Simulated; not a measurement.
Crystal: ZnCdSeS.

```
Cd Se Zn S
1.0
     4.10752    0.00000    0.00000
    -2.05376    3.55722    0.00000
     0.00000    0.00000    6.82765
Cd Se Zn S
1 1 1 1
Direct
  0.00000 0.00000 0.51697
  0.33333 0.66667 0.35357
  0.33333 0.66667 0.98950
  0.00000 0.00000 0.89196
```

The cell comes from a database or a generator and needn't be the stable form of this composition.

Base run:

| Quantity | Value |
| --- | --- |
| Program | unnamed code |
| Functional | PBEsol |
| Potentials or basis | all-electron LAPW, scalar-relativistic |
| Cutoff | 277 eV (chosen from the basis error) |
| Basis error allowed | 0.002 eV/atom |
| k mesh | 8 × 8 × 4 |
| Occupations | fermi-dirac, width 0.05 eV |
| Spin | no spin polarisation |

Its results: band gap on the k mesh 0.48 eV, direct; pressure -3.3 GPa; largest force 0.060 eV/Å.

Q: The run is repeated on the same cell with these changes: functional from PBEsol to LDA. What comes out?

A: Band gap on the k mesh 0.34 eV, direct; pressure -5.4 GPa; largest force 0.095 eV/Å.

LDA binds more tightly than PBEsol, so the same cell stands under less pressure.

Wall-clock times with 4 atoms in the input: LDA band structure, 4.1 min; PBEsol band structure, 4.4 min. They ran on 2 threads of Intel Xeon at 2.5 GHz (Skylake/Cascade Lake). This isn't a like-for-like benchmark. The hosts were shared, and the program was a development build.
